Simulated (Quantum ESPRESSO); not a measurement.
Crystal: HBr.

```
Br H
1.0
     3.35378    0.00000    0.00000
     1.67689    4.03881    0.00000
     1.67689    0.00000    4.25440
Br H
1 1
Direct
  0.50977 0.99728 0.98875
  0.01527 0.00126 0.99653
```

The cell comes from a database or a generator and needn't be the stable form of this composition.

| Item | Value |
| --- | --- |
| Program | Quantum ESPRESSO 7.5 |
| Task | single point |
| Functional | PBE |
| Potentials or basis | SSSP 1.3 efficiency PBE |
| Cutoff | 816 eV |
| Density cutoff | 6531 eV |
| k mesh | 9 × 7 × 6 |
| Occupations | fermi-dirac, width 0.05 eV |
| Spin | no spin polarisation |

On this cell: pressure 0.3 GPa; largest force 0.674 eV/Å; band gap on the k mesh 1.53 eV, indirect (least direct gap 1.89 eV).

The same run follows on a disturbed copy (atoms moved at random, drawn with an rms of 0.05 Å):

```
Br H
1.0
     3.35378    0.00000    0.00000
     1.67689    4.03881    0.00000
     1.67689    0.00000    4.25440
Br H
1 1
Direct
  0.51131 0.99638 0.98594
  0.01298 0.99536 0.99388
```

Problem. What does the disturbed cell give?

Solution. The energy moves by +5.4 meV/atom; pressure 0.3 GPa; largest force 0.340 eV/Å; band gap on the k mesh 1.47 eV, indirect (least direct gap 1.82 eV).

Forces in eV/Å, atoms in the order of the input:
```
Br  -0.319  0.015 -0.119
H    0.319 -0.015  0.119
```

Stress tensor (GPa, compression positive):
```
0.60 0.00 0.03
0.00 0.17 0.00
0.03 0.00 0.04
```

Caveats: an odd mesh through Γ misses points on the zone boundary, where band edges often lie.

Two timed runs behind this (PBE single point; inputs of 2 atoms) took 2.4 min of wall time each, on one thread of Intel Xeon Platinum 8488C (Sapphire Rapids). Launch command: `OMP_NUM_THREADS=1 pw.x -in pw.in > pw.out`. The hosts were shared with other jobs.
